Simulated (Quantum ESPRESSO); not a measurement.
Input of a Quantum ESPRESSO 7.5 run:

Contents of pw.in:

```
&CONTROL
  calculation = 'vc-relax'
  prefix = 'pwscf'
  outdir = './tmp'
  pseudo_dir = './pseudo'
  tprnfor = .true.
  tstress = .true.
  disk_io = 'low'
  nstep = 40
  forc_conv_thr = 0.0004
  etot_conv_thr = 1d-05
/
&SYSTEM
  ibrav = 0
  A = 3.99359044
  nat = 4
  ntyp = 2
  ecutwfc = 84
  nbnd = 38
  input_dft = 'vdw-df2-b86r'
  occupations = 'smearing'
  smearing = 'fd'
  degauss = 0.00367493
/
&ELECTRONS
  conv_thr = 8d-10
  electron_maxstep = 120
  mixing_beta = 0.5
/
&IONS
  ion_dynamics = 'bfgs'
/
&CELL
  cell_dynamics = 'bfgs'
  press = 0
  press_conv_thr = 0.3
/
ATOMIC_SPECIES
As    74.9216 As.upf
Ga    69.7230 Ga.upf
CELL_PARAMETERS alat
   1.0000000008    0.0000000000    0.0000000000
  -0.5000000004    0.8660254045    0.0000000000
   0.0000000000    0.0000000000    1.6491699109
ATOMIC_POSITIONS alat
As     0.5000000005    0.2886751348    1.4414007239
As    -0.0000000001    0.5773502697    0.6168157685
Ga     0.5000000005    0.2886751348    0.8245587336
Ga    -0.0000000001    0.5773502697    1.6491436891
K_POINTS automatic
4 4 2 0 0 0
```

Potentials or basis: PseudoDojo 0.4.1 SR PBE standard.

The run is started by

```bash
$ OMP_NUM_THREADS=1 pw.x -in pw.in > pw.out
```

**Question.** What does it give for the relaxed volume?

**Answer.** 23.16 Å³/atom.

**Question.** Predict the space group after relaxing (to 0.05 Å).

**Answer.** P6_3mc (No. 186).

Final structure:
```yaml
crystal:
  lattice:
    - [4.02684, 0.00000, 0.00000]
    - [-2.01342, 3.48735, 0.00000]
    - [0.00000, 0.00000, 6.59648]
  atoms:
    - { symbol: As, position: [0.66667, 0.33333, 0.87410] }
    - { symbol: As, position: [0.33333, 0.66667, 0.37410] }
    - { symbol: Ga, position: [0.66667, 0.33333, 0.49990] }
    - { symbol: Ga, position: [0.33333, 0.66667, 0.99990] }
```

Caveat: the k mesh is coarse (spacing up to 0.48 Å⁻¹), so the values aren't converged; the potentials were made for another functional, which shifts forces and pressure.

Timing: the rev-vdW-DF2 cell relaxation behind this (4 atoms in its input) took 4 min of wall time on one thread of AMD EPYC 9R45 (Zen 5). The host was shared with other jobs.
